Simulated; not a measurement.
PtSe2 (Sudovikovite) under changes of volume

One of the cells (20.265 Å³/atom); the others are scaled copies at fixed shape and fractional positions:

```
Pt Se
1.0
     3.72400    0.00000    0.00000
    -1.86200    3.22508    0.00000
     0.00000    0.00000    5.06200
Pt Se
1 2
Direct
  0.00000 0.00000 0.00000
  0.66667 0.33333 0.75000
  0.33333 0.66667 0.25000
```

```yaml
Program: an electronic-structure code
Functional: r2SCAN
Potentials_or_basis: all-electron LAPW, scalar-relativistic
Cutoff: 292 eV (chosen from the basis error)
Basis_error_allowed: 0.002 eV/atom
k_mesh: 8 × 8 × 5
Occupations: fermi-dirac, width 0.05 eV
Spin: no spin polarisation
```

```csv
volume (Å³/atom),energy over the lowest point (meV/atom),pressure (GPa),largest force (eV/Å)
19.049,85.92,15.3,1.238
19.455,52.07,11.5,0.924
19.860,27.51,8.0,0.637
20.265,?,?,?
20.671,2.31,2.2,0.131
21.076,0.00,-0.3,0.090
21.481,3.57,-2.5,0.293
```

What does the run at 20.265 Å³/atom give?

Energy over the lowest point 11.21 meV/atom; pressure 4.9 GPa; largest force 0.373 eV/Å.

Worked out: A Birch-Murnaghan fit of order 3 (a polynomial in V^(-2/3)) to the other rows has its minimum at 21.03 Å³/atom with B0 = V·E''(V) = 123 GPa and B' = 4.8 at fixed shape and positions, which overstates the stiffness. It gives 11.24 meV/atom at 20.265 Å³/atom, against the run's 11.21, and -dE/dV = 4.9 GPa, against 4.9.

Energies are extrapolated to zero smearing.

Caveats: forces of over 1 eV/Å show positions far from the minimum, so gaps and moduli don't describe the material at rest (some runs).

Cost: 7 timed runs behind this (r2SCAN single point; inputs of 3 atoms) took 16 to 18 s of wall time each (median 17 s), on 2 threads of Intel Xeon Platinum 8375C (Ice Lake). Launch command: `dft run input.yaml --threads 2 --pin off --max-ram 6144MiB --backend cpu --events-out ev --progress --plain --runs-dir out`. The hosts were shared, so the times are rough. The program was a development build.
